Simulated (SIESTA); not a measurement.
Runs of SIESTA 5.4.2 on BaO. The structure is cubic, space group Fm-3m (No. 225). Conventional cell: a = 5.500 Å, b = 5.500 Å, c = 5.500 Å, α = 90.00°, β = 90.00°, γ = 90.00°. Ba (site symmetry m-3m) has 6 O at 2.75 Å as nearest neighbours. Around O (site symmetry m-3m) lie 6 Ba at 2.75 Å. 

```csv
potentials or basis,gap on the mesh (eV),pressure (GPa)
"PseudoDojo 0.4 standard (PBE files), DZDP (energy shift 0.003 Ry; two zetas on semicore shells; d shell added on Ba)",1.91,4.5
"PseudoDojo 0.4 standard (PBE files), TZP (energy shift 0.003 Ry; two zetas on semicore shells; d shell added on Ba)",1.89,4.1
"PseudoDojo 0.4 standard (PBE files), DZP (energy shift 0.003 Ry; two zetas on semicore shells; d shell added on Ba)",1.88,4.1
"PseudoDojo 0.4 standard (PBE files), SZP (energy shift 0.003 Ry; d shell added on Ba)",1.56,(a)
"PseudoDojo 0.4 standard (PBE files), TZDP (energy shift 0.003 Ry; two zetas on semicore shells; d shell added on Ba)",1.91,4.5
```

Alike in all rows: task band structure; level PBE; no spin polarisation; cell as given; k mesh 8 × 8 × 8; smearing fermi-dirac 0.05 eV; grid cutoff 800 Ry; energy shift 0.003 Ry.

Q: Estimate the missing entries.

A: (a) 5.3.

Caveats: this set's barium file shifts pressures by up to 1 GPa against other sets; spin-orbit coupling is left out, which moves the levels of the heavy elements; the basis of atomic orbitals isn't converged, which shifts pressures, moduli and gaps.

A k mesh can miss the band edges, and the runs leave out spin-orbit coupling on Ba.

Timing: 5 timed runs behind this (PBE band structure; inputs of 2 atoms) took 28 to 64 s of wall time each (median 42 s), on one thread of Intel Xeon 6975P-C (Granite Rapids). Launch command of the longest: `siesta < BaO.fdf > BaO.out 2>&1`. The hosts were shared with other jobs.
